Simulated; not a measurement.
# EuAl4 (I4/mmm): single point with PBE

Aim: the single point of EuAl4 with PBE.

Everything below comes from runs of the program. Logs are shortened: lines on timing, memory, paths and dates and some standing lists are left out, and cuts for length are marked.

## (1) The crystal as given

It takes space group I4/mmm (No. 139, tetragonal). The conventional cell has a = 4.336 Å, b = 4.336 Å, c = 11.192 Å, α = 90.00°, β = 90.00°, γ = 90.00°. Around Eu (site symmetry 4/mmm) lie 16 Al at 3.32 to 3.54 Å. Around Al (site symmetry 4mm) lie 5 Al at 2.56 to 2.65 Å. Al (site symmetry -4m2) has 4 Al at 2.65 Å as nearest neighbours.

The cell is a database's computed one.

## (2) Single point, PBE, collinear spin, ferromagnetic start

The input, input.yaml:

```yaml
crystal:
  lattice:
    - [-2.16793605, 2.16793605, 5.59596076]
    - [2.16793605, -2.16793605, 5.59596076]
    - [2.16793605, 2.16793605, -5.59596076]
  atoms:
    - { symbol: Eu, position: [0.0, 0.0, 0.0], spin: 8.5 }
    - { symbol: Al, position: [0.38578186, 0.38578186, 0.0] }
    - { symbol: Al, position: [0.61421814, 0.61421814, 0.0] }
    - { symbol: Al, position: [0.25, 0.75, 0.5] }
    - { symbol: Al, position: [0.75, 0.25, 0.5] }
hamiltonian:
  xc: pbe
  pseudopotentials: { kind: paw }
magnetization:
  spin_polarized: true
kpoints:
  mp_grid: { grid: [9, 9, 9] }
scf:
  occupations: { method: fermi_dirac, width: 0.05 }
output:
  forces: true
  stress: true
  eigenvalues: true
```

Potentials or basis: built-in PAW.

Launch:

```console
$ dft run input.yaml --threads 2 --pin off --max-ram 5120MiB --backend cpu --events-out ev --progress --plain --runs-dir out
```

Standard output:

```text
Warning: where an SCF of this run starts from atoms to list the orders of its open shells, Eu (site 0, from 0) starts with 6.32 μB on its 4f shell and 0.68 μB on its 5d shell, in the place of the 8.50 μB that the deck gives it: its open shells can hold no more by Hund's first rule. To start from spheres of the given moment, type scf.initial_density.shell_occupations: []
Warning: RAYON_NUM_THREADS=2 ignored (pool sized by the plan → 2); use --threads N
basis.fft_grid_basis auto: the FFT boxes are laid along the combinations [[1, 0, 1], [0, 1, 1], [0, 0, 1]] of the cell's own vectors, 4.336, 4.336 and 6.381 Å long. The dense box has 30×30×45 points. Along the cell's own vectors, as sized, it would have 45×45×45, 2.25 times as many. Of the 16 symmetry operations that the crystal satisfies within crystal.symmetry.tolerance (time reversal apart; of a slab, those that keep its plane) the dense box along the cell's own vectors carries 16, and the one as laid loses 12 of those. basis.fft_grid_basis: typed keeps the cell's own vectors: state it where this run's energies or levels are differenced outside the engine with another run's, or held beside a run that keeps those vectors.
Engine: dft, x86_64-unknown-linux-gnu
Pseudopotentials: kind: paw
Pseudopotential: Eu, paw, valence charge 17, recommended cutoff 420 eV (normal), Eu.paw
Pseudopotential: Al, paw, valence charge 3, recommended cutoff 420 eV (normal), Al.paw
Functional definition: PBE
  parameter kappa = 0.804
  parameter beta = 0.06672455060314922
  exchange = pbe_x(kappa = kappa, mu = beta*pi^2/3)
  correlation = pbe_c(beta = beta)
Crystal: 5 atoms, lattice volume = 105.203 Å³
Basis set: ecut = 420 eV, 2059 PW (Γ), FFT grids on a1+a3, a2+a3, a3, exchange–correlation on 60×60×90 points (8 copies of the dense FFT grid, shifted against one another)
Bands: 24, of which v1, the nominal top of the filled ones, is band 15 counted from 1 (14 counted from 0)
Symmetry: 16 space group operations
Space group: I4/mmm (ITA 139), of the structure as read, at distance tolerance 4.7e-5 Å
Magnetic group: BNS 139.531 (UNI 1191), of the structure as read, at distance tolerance 4.7e-5 Å
k-points: 75 of 729
Non-local potential: Eu, projectors of the file, l = 0: 3, l = 1: 2, l = 2: 2, l = 3: 3
Non-local potential: Al, projectors of the file, l = 0: 2, l = 1: 2, l = 2: 1
PAW form: soft (Blöchl's): semilocal exchange-correlation on the pseudo side does not see the compensation charge
PAW one-centre angular grid: Eu, 590 points (default); XC on 64 Gauss nodes
PAW one-centre angular grid: Al, 110 points (default); XC on 64 Gauss nodes
Initial density: superposition of atomic densities (chi_scale 0.1, normalization cell)
Starting moments: Σ|m| = 8.5 μB on 1 of 5 sites
Initial wavefunctions: pseudopotential atomic-orbital guess
Functional: x = pbe(κ = 0.804, μ = 0.2195149727645171), c = pbe(β = 0.06672455060314922)
iter 1 solved again at ethr=1.99e-3 eV; its pass at ethr=3.10e-3 eV (dr2=5.76e-1 eV) is discarded
SCF iter   1: F=—  HF=-10917.372092 eV  |F-HF|=—  |Δ(HF+E_count)|=         —  Δρ=2.29e-2 (↑2.29e-2 ↓1.67e-2)  dr2=5.76e-1  dr2_m=2.57e-1  M=6.798 μB ∫|m|=6.914 μB  β_m=0.30  ethr=1.99e-3  ⟨swp⟩=1.0  Hψ=24106  notcnv=0
Mixer restart at iter 1: flushing history
preconditioner: auto → Kerker (q_TF=auto, 2.201 Å⁻¹)  [metal: Δε(μ)=0.010 eV  Ē_g=5.697 eV  σ=0.050 eV  W_gap=0.05  n_scr=14 (ndim 8)  ℏωp=16.6 eV  f_vac=0.000  D(μ)=3.82/eV (n_scr^D=32)]
spin=Collinear: Kerker preconditioning applied to the charge; magnetization (m = ρ↑ − ρ↓) channel mixes plain (no charge-response kernel on spin).
SCF iter   2: F=—  HF=-10917.518644 eV  |F-HF|=—  |Δ(HF+E_count)|=   1.47e-1  Δρ=1.63e-2 (↑1.63e-2 ↓1.25e-2)  dr2=3.46e-1  dr2_m=1.26e-1  M=6.805 μB ∫|m|=6.938 μB  β_m=0.62  ethr=1.99e-3  ⟨swp⟩=2.6  Hψ=5386  notcnv=0
[... 9 lines left out ...]
SCF 1 converged in 11 iterations: F = -10917.950107 eV  dr2 = 5.41e-9
the search or the solves at the SCF's close seem to have found levels that the self-consistency loop had missed (the run counts 1). By its estimate they hold under 1e-12 electrons; where the run keeps them, the occupations were computed again with them
SCF converged after 11 iterations
Magnetization: 6.9543 μB (17.9771 up, 11.0229 down)
Absolute magnetization: 7.1534 μB (∫|ρ↑−ρ↓|, with the PAW one-centre terms)
Spin contamination: 0.0778 ħ² per cell (⟨S²⟩ above its minimum at these occupations)
Per-site moments (μB) at R_I (Å): [(6.773829122931935, 1.370220233771225), (-0.008848664107795001, 1.0546143787083075), (-0.00884866410779474, 1.0546143787083075), (-0.016171135211204554, 1.092098170422122), (-0.01617113521120454, 1.092098170422122)]
Free energy (F): -10917.950107 eV
Harris-Foulkes:  -10917.950107 eV  (|F-HF|=5.12e-9)
Internal energy: -10917.933029 eV  (E = F + TS)
E sigma→0 (E₀):  -10917.941568 eV
Entropy (-TS):   -0.017078 eV (-3.416 meV/atom)
Fermi energy:    8.554334 eV
--- Per-component energies (eV) ---
  E_band       = -5.017395
  E_kinetic    = 443.912240
  E_local      = -2461.618359  (includes V_loc(G=0)·N_el)
  E_nonlocal   = 508.839858
  E_hartree    = 1027.586690
  E_xc         = -336.799431
  E_vxc        = -319.449528  (∫ρ·V_xc dr)
  E_paw        = -8254.244423  (= ΣΔE_a)
  E_vpaw       = -231.870330  (= ΣTr[D̂ρ^β])
  E_aug_tail   = -0.000009  (compensation charges beyond the density's cutoff)
  E_ewald      = -1845.609596
  E_smearing   = -0.017078  (= −TS)
  E_closure    = -0.000000  (closes the sum)
  Σ components = -10917.950107   (vs F -10917.950107, Δ=0.00e0)
--- Forces (eV/Å), atoms counted from 1 ---
  atom   1  Eu    -0.00000000    -0.00000000    -0.00000000
  atom   2  Al     0.00000000    -0.00000000     0.11374091
  atom   3  Al    -0.00000000    -0.00000000    -0.11374091
  atom   4  Al    -0.00000000    -0.00000000     0.00000000
  atom   5  Al     0.00000000    -0.00000000     0.00000000
  max |Σ_I F_I| component: 3.30e-17 eV/Å
--- Stress (GPa, compression-positive) ---
        0.333800       0.000000      -0.000000
        0.000000       0.333800      -0.000000
        0.000000       0.000000       0.257424
  P = ⅓ Tr σ = 0.3083 GPa (3.083 kbar)
--- Band table (eV; the first three rows and the last of 150) ---
  k-point 0 ↑: bands = ["-32.8386", "-11.6292", "-11.5537", "-11.5537", "-1.0762", "3.7725", "3.8118", "6.1652", "6.1652", "7.1439", "7.6767", "7.8838", "7.8838", "8.0755", "8.0755", "8.0799", "8.0839", "8.3443", "9.0191", "9.2445", "9.2445", "10.9424", "11.6264", "12.4844"]
  k-point 1 ↑: bands = ["-32.8380", "-11.6264", "-11.5659", "-11.5638", "-0.8723", "3.6991", "3.9804", "5.1599", "6.0128", "7.1949", "7.5811", "7.9064", "7.9915", "8.0744", "8.0759", "8.0785", "8.0917", "8.4287", "8.9292", "9.5212", "9.9069", "11.0513", "12.1662", "12.2820"]
  k-point 2 ↑: bands = ["-32.8364", "-11.6196", "-11.5944", "-11.5894", "-0.2829", "3.5145", "4.0885", "4.2514", "5.8670", "6.6010", "6.6485", "8.0311", "8.0536", "8.0561", "8.0580", "8.0729", "8.1017", "8.1364", "9.7373", "10.5630", "10.8626", "11.0262", "11.1814", "11.9834"]
  k-point 74 ↓: bands = ["-29.7922", "-9.3799", "-9.2945", "-9.2747", "-0.2867", "1.4127", "5.2098", "6.3707", "7.1875", "7.7165", "8.6774", "8.8759", "9.5296", "10.1984", "10.7073", "10.9946", "11.1254", "11.7678", "11.9247", "12.4761", "12.4780", "12.7952", "12.8304", "12.8340"]
```

Run time: 25 s. Hardware: 2 threads of Intel Xeon at 2.70GHz, shared host; peak memory 0.63 GiB.

Results:

- Free energy: -10917.9501 eV
- Pressure: 0.3 GPa
- Largest force: 0.114 eV/Å
- Band gap on the k mesh: none (metal or under the smearing width)
- Net moment: 6.95 μB per cell
- Absolute moment: 7.15 μB per cell
- Site moments: Eu +6.77; Al -0.01, -0.02 μB

Forces in eV/Å, atoms in the order of the input:
```
Eu   0.000  0.000  0.000
Al   0.000  0.000  0.114
Al   0.000  0.000 -0.114
Al   0.000  0.000  0.000
Al   0.000  0.000  0.000
```

Stress tensor (GPa, compression positive):
```
0.33 0.00 0.00
0.00 0.33 0.00
0.00 0.00 0.26
```

Caveat: spin-orbit coupling is left out, which moves the levels of the heavy elements; without U or exact exchange the f levels are misplaced, which can close gaps and shift moments and volumes. The state reached can hang on the start; a lower one may exist.
